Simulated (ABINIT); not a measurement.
Write the native input for ABINIT 10.8.3 (patched build) that does the following.

| Property | Result |
| --- | --- |
| Task | equation of state |
| Functional | LDA |
| Potentials or basis | JTH PAW LDA v2.0 |
| Cutoff | 408 eV |
| k mesh | 10 × 10 × 10 |
| Occupations | fermi-dirac, width 0.05 eV |
| Spin | no spin polarisation |
| Fine-grid cutoff | 816.342 eV |

TaC:

```
Ta C
1.0
     0.00000    2.22300    2.22300
     2.22300    0.00000    2.22300
     2.22300    2.22300    0.00000
Ta C
1 1
Direct
  0.00000 0.00000 0.00000
  0.50000 0.50000 0.50000
```

These files were run (other wordings do the same):

run.abi

```
# Datasets: one volume each
ndtset 7
getwfk -1
scalecart1 3*0.9795861087
scalecart2 3*0.9864848297
scalecart3 3*0.9932883884
scalecart4 3*1.0000000000
scalecart5 3*1.0066227096
scalecart6 3*1.0131594038
scalecart7 3*1.0196128224

# Pseudopotentials
pp_dirpath "./"
pseudos "Ta.LDA_PW-JTH.xml, C.LDA_PW-JTH.xml"

# Structure
acell 3.1437967492 3.1437967492 3.1437967492 Angstrom
rprim
     0.0000000000     0.7071067812     0.7071067812
     0.7071067812     0.0000000000     0.7071067812
     0.7071067812     0.7071067812     0.0000000000
ntypat 2
znucl 73 6
natom 2
typat 1 2
xred
     0.0000000000     0.0000000000     0.0000000000
     0.5000000000     0.5000000000     0.5000000000

# Plane-wave basis
ecut 15.0
pawecutdg 30.0

# k points
kptopt 1
ngkpt 10 10 10
nshiftk 1
shiftk 0.0 0.0 0.0

# Exchange and correlation
ixc 7

# Bands and occupations
nband 13
occopt 3
tsmear 0.05 eV

# SCF cycle
nstep 100
tolvrs 1.0e-9

# Output
iomode 3
prtwf 1
prtden 0
prteig 0
prtebands 0
enunit 2
```

Potentials or basis: JTH PAW LDA v2.0.

Run with:

```bash
$ abinit run.abi > log 2>&1
```

It gave:

```yaml
Equilibrium_volume: 10.73 Å³/atom
Bulk_modulus: 362 GPa
Pressure_derivative_of_the_bulk_modulus: "4.4 (rough: it moves with the points fitted)"
```

Caveat: the cutoff is too short for stress, so the log's stress isn't used; pressures at fixed basis lie under the slope of the energies.

Run time: 48 s on 1 thread of Arm Neoverse V1, with other jobs on the host, peak memory 0.11 GiB.
